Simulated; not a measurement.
**CSO under changes of volume**

One of the cells (26.051 Å³/atom); the others are scaled copies at fixed shape and fractional positions:

```
S O C
1.0
     2.60072   -3.62786    0.00000
     2.60072    3.62786    0.00000
    -0.93099    0.00000    4.14162
S O C
1 1 1
Direct
  0.31168 0.31168 0.99850
  0.78374 0.78374 0.43643
  0.58039 0.58039 0.24835
```

The cell comes from a database or a generator and needn't be the stable form of this composition.

* Program: an electronic-structure code
* Functional: LDA
* Potentials or basis: built-in PAW
* Cutoff: 420 eV (not typed: the program's choice for these potentials)
* k mesh: 7 × 7 × 7
* Occupations: fermi-dirac, width 0.05 eV
* Spin: no spin polarisation

| volume (Å³/atom) | energy over the lowest point (meV/atom) | pressure (GPa) | gap on the mesh (eV) | largest force (eV/Å) |
| --- | --- | --- | --- | --- |
| 24.488 | 3.39 | 1.8 | 4.91 | 1.646 |
| 25.009 | 0.00 | 0.3 | 4.87 | 1.004 |
| 25.530 | 1.21 | -1.0 | 4.83 | 1.115 |
| 26.051 | 6.50 | -2.2 | 4.78 | 1.479 |
| 26.572 | ? | ? | ? | ? |
| 27.093 | 27.99 | -4.3 | 4.69 | 2.873 |
| 27.614 | 43.49 | -5.2 | 4.65 | 3.504 |

What does the run at 26.572 Å³/atom give?

Energy over the lowest point 15.57 meV/atom; pressure -3.3 GPa; gap on the mesh 4.74 eV; largest force 2.199 eV/Å.

Worked out: A Birch-Murnaghan fit of order 3 (a polynomial in V^(-2/3)) to the other rows has its minimum at 25.13 Å³/atom with B0 = V·E''(V) = 66 GPa and B' = 3.8 at fixed shape and positions, which overstates the stiffness. It gives 15.56 meV/atom at 26.572 Å³/atom, against the run's 15.57, and -dE/dV = -3.3 GPa, against -3.3. A straight line through the other rows of the gap, of slope -2.2 eV per unit of ln V, gives 4.74 eV, against the run's 4.74.

Energies are extrapolated to zero smearing.

Caveats: odd divisions of the mesh miss points on the zone boundary, where band edges often lie, so the gap on the mesh can be too wide; the PAW data sets come from PBE, with cores solved anew for the run's functional, which leaves a small shift of forces and pressure; forces of over 1 eV/Å show positions far from the minimum, so gaps and moduli don't describe the material at rest.

A mesh can miss the band edges.

Run times: 7 timed runs behind this (LDA single point; inputs of 3 atoms) took 4.4 to 7 s of wall time each (median 4.9 s), on 2 threads of Arm Neoverse V1. Launch command: `dft run input.yaml --threads 2 --pin off --max-ram 5632MiB --backend cpu --events-out ev --progress --plain --runs-dir out`. The hosts were shared with other jobs. The program was a development build.
